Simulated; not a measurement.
# What is wrong with this input? (TiAl₂)

Intended: TiAl₂, PBE, plane waves and PAW. The input:

```yaml
crystal:
  lattice:
    - [3.7408088409, -11.4275563753, 0.0]
    - [3.7408088409, 11.4275563753, 0.0]
    - [0.0, 0.0, 7.6184339077]
  atoms:
    - { symbol: Ti, position: [0.649, 0.351, 0.0] }
    - { symbol: Ti, position: [0.351, 0.649, 0.0] }
    - { symbol: Al, position: [0.0, 0.0, 0.0] }
    - { symbol: Al, position: [0.824, 0.176, 0.5] }
    - { symbol: Al, position: [0.176, 0.824, 0.5] }
    - { symbol: Al, position: [0.5, 0.5, 0.5] }
basis:
  ecutwfc: 420
kpoints:
  mp_grid: { grid: [4, 4, 4] }
hamiltonian:
  xc: pbe
scf:
  occupations: { method: gaussian, width: 0.1 }
  max_iter: 80
output:
  forces: true
  stress: true
  eigenvalues: true
```

Command:

```bash
dft run input.yaml --threads 1 --pin off --max-ram 2560MiB --backend cpu --events-out ev --progress --plain --runs-dir out
```

Output, shortened (HF is the Harris–Foulkes energy, dr2 the density residual in eV):

```text
band count auto-derived: 27, from the close of a first SCF at 24 (N_el = 36.0; filled up to band 18; 24 by the electrons, moments and atoms)
Pseudopotential: Ti, paw, valence charge 12, recommended cutoff 420 eV (normal)
Pseudopotential: Al, paw, valence charge 3, recommended cutoff 420 eV (normal)
Crystal: 6 atoms, lattice volume = 651.350 Å³
Basis set: ecut = 420 eV, 12731 PW (Γ), exchange–correlation on 162×162×108 points (8 copies of the dense FFT grid, shifted against one another)
Bands: 24, of which v1, the nominal top of the filled ones, is band 18 counted from 1 (17 counted from 0)
Symmetry: 8 space group operations
Space group: Cmmm (ITA 65), of the structure as read, at distance tolerance 8.7e-5 Å
k-points: 21 of 64
Initial density: superposition of atomic densities, corrected by the library's trained network
SCF iter   1: HF=-7126.962205 eV  Δρ=3.79e-2  dr2=2.83e1
SCF iter   2: HF=-7126.174699 eV  Δρ=1.68e-2  dr2=5.90e0
SCF iter   3: HF=-7126.158046 eV  Δρ=8.80e-3  dr2=7.69e-1
SCF iter   4: HF=-7126.210583 eV  Δρ=1.33e-2  dr2=7.35e-1
   ...
SCF iter  18: HF=-7126.162174 eV  Δρ=1.01e-5  dr2=1.11e-6
SCF iter  19: HF=-7126.162174 eV  Δρ=3.48e-6  dr2=1.76e-7
SCF iter  20: F=-7126.162174 eV  HF=-7126.162174 eV  Δρ=1.78e-6  dr2=4.26e-8
SCF 1, on 24 bands, converged in 20 iterations: F = -7126.162174 eV; the run's SCF on all bands comes behind
The result of the SCF on 24 bands, without a stress, told ahead of the SCF on all bands, whose result is the run's:
SCF converged after 20 iterations
Free energy (F): -7126.162174 eV
E sigma→0 (E₀):  -7126.017333 eV
Entropy (-TS):   -0.289682 eV (-48.280 meV/atom)
Fermi energy:    -0.964366 eV
--- Forces (eV/Å), atoms counted from 1 ---
  atom   1  Ti     0.00000000     0.16515837     0.00000000
  atom   2  Ti     0.00000000    -0.16515837     0.00000000
  atom   3  Al    -0.00000000     0.00000000     0.00000000
  atom   4  Al     0.00000000     0.07006274     0.00000000
  atom   5  Al     0.00000000    -0.07006274     0.00000000
  atom   6  Al     0.00000000     0.00000000     0.00000000
```

Task: What is the cause?
A. Cartesian positions typed as fractional ones
B. A total moment locked at a wrong value
C. Plain mixing at a large step in a long cell
D. A Hubbard U on a species that isn't in the cell
E. Lattice vectors in bohr read as angstrom

Result: E. Every length is 1.89 times too long, so the atoms are nearly free. The cure is the vectors in angstrom.

The change to the input (which also takes the mesh and iteration limit of the reference run):

```diff
 crystal:
   lattice:
-    - [3.7408088409, -11.4275563753, 0.0]
-    - [3.7408088409, 11.4275563753, 0.0]
-    - [0.0, 0.0, 7.6184339077]
+    - [1.97955, -6.0472, 0.0]
+    - [1.97955, 6.0472, 0.0]
+    - [0.0, 0.0, 4.0315]
 kpoints:
-  mp_grid: { grid: [4, 4, 4] }
+  mp_grid: { grid: [10, 10, 10] }
 scf:
-  max_iter: 80
```

Result of the mended run: a pressure of -0.07 GPa, a largest force of 0.887 eV/Å, no gap. The faulty run's energy lay 4.30 eV per atom higher.

The mended run took 49 s on 1 thread of Intel(R) Xeon(R) Processor @ 2.50GHz (Skylake/Cascade Lake), with other jobs on the host, peak memory 0.61 GiB.